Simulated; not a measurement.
**KI: band structure with r2SCAN**

**Experimental background.**

From a printed reference work, monograph, for a bulk crystal of KI: band gap 6.32 eV.

The system is KI.

```xyz
2
Lattice="0.0000 3.5328 3.5328 3.5328 0.0000 3.5328 3.5328 3.5328 0.0000" Properties=species:S:1:pos:R:3 pbc="T T T"
I     3.5328    3.5328    3.5328
K     0.0000    0.0000    0.0000
```

```yaml
Program: an electronic-structure code
Task: band structure
Functional: r2SCAN
Potentials_or_basis: all-electron LAPW, scalar-relativistic
Cutoff: 116 eV (chosen from the basis error)
Basis_error_allowed: 0.001 eV/atom
k_mesh: 7 × 7 × 7
Occupations: fermi-dirac, width 0.05 eV
Spin: no spin polarisation
```

| Property | Result |
| --- | --- |
| Pressure | 0.1 GPa |
| Band gap on the k mesh | 4.61 eV, direct |
| Band gap along the path | 4.61 eV, direct |

Levels at the corners of the path, in eV from the valence-band top:
```
point  band 13  band 14  band 15  band 16  band 17  band 18  band 19  band 20  band 21
    Γ   -12.32   -10.81     0.00     0.00     0.00     4.61     7.06     7.06     7.06
    X   -12.34   -10.65    -1.02    -0.37    -0.37     5.38     6.50     8.85     9.44
    W   -12.35   -10.59    -0.74    -0.74    -0.59     6.98     6.98     7.39     8.99
    K   -12.33   -10.60    -0.87    -0.76    -0.39     6.10     7.37     8.19     9.08
    Γ   -12.32   -10.81     0.00     0.00     0.00     4.61     7.06     7.06     7.06
    L   -12.32   -10.51    -1.32    -0.34    -0.34     6.03     8.34     8.78     8.78
    U   -12.33   -10.60    -0.87    -0.76    -0.39     6.10     7.37     8.19     9.08
    W   -12.35   -10.59    -0.74    -0.74    -0.59     6.98     6.98     7.39     8.99
```

It took 10 s on 1 thread of Arm Neoverse V1 (shared host), peak memory 0.3 GiB.

A measured gap of KI is 6.32 eV (a printed reference work, monograph); the calculated 4.61 eV misses it by -1.71 eV. Spin-orbit coupling on I is left out. The value is that of r2SCAN, without temperature or zero-point motion.

Caveat: spin-orbit coupling is left out, which moves the levels of the heavy elements.
